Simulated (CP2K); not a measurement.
**MgO2 in CP2K: the effect of functional**

Crystal: MgO2.

```
Mg O
1.0
     4.82861    0.00000    0.00000
     0.00000    4.82861    0.00000
     0.00000    0.00000    4.82861
Mg O
4 8
Direct
  0.00000 0.00000 0.00000
  0.50000 0.00000 0.50000
  0.50000 0.50000 0.00000
  0.00000 0.50000 0.50000
  0.58942 0.91058 0.08942
  0.91058 0.08942 0.58942
  0.08942 0.58942 0.91058
  0.41058 0.41058 0.41058
  0.58942 0.58942 0.58942
  0.91058 0.41058 0.08942
  0.08942 0.91058 0.41058
  0.41058 0.08942 0.91058
```

The cell is a database's computed one.

Alike in all runs:

| Property | Result |
| --- | --- |
| Program | CP2K 2026.2 |
| Task | single point |
| Potentials or basis | POTENTIAL_UZH Mg GTH-PBE-q10, O GTH-PBE-q6; DZVP-MOLOPT-PBE-GTH basis |
| Density cutoff | 19048 eV |
| k mesh | 4 × 4 × 4 |
| Occupations | fermi-dirac, width 0.05 eV |
| Spin | no spin polarisation |

```tsv
functional	gap on the mesh (eV)	pressure (GPa)
PBE	3.90	9.4
LDA	3.66	0.6
PBEsol	3.76	5.1
revPBE	3.97	12.7
PW91	3.94	9.1
vdW-DF2	?	?
r2SCAN	4.48	3.9
```

**Question.** What does the run with functional vdW-DF2 give?

**Answer.** gap on the mesh 4.17 eV; pressure 13.8 GPa.

Caveats: the basis of atomic orbitals isn't converged, which shifts pressures, moduli and gaps; the potentials were made for another functional, which shifts forces and pressure (some runs).

A k mesh can miss the band edges.

Wall time of the runs with 12 atoms in the input: LDA single point, 41 s; PBEsol single point, 46 s; PBE single point, 53 s; revPBE single point, 53 s; PW91 single point, 70 s; vdW-DF2 single point, 77 s; r2SCAN single point, 8.6 min. They ran on one thread of Arm Neoverse V2. The times give a sense of scale, and aren't a controlled comparison. The hosts were shared with other jobs.
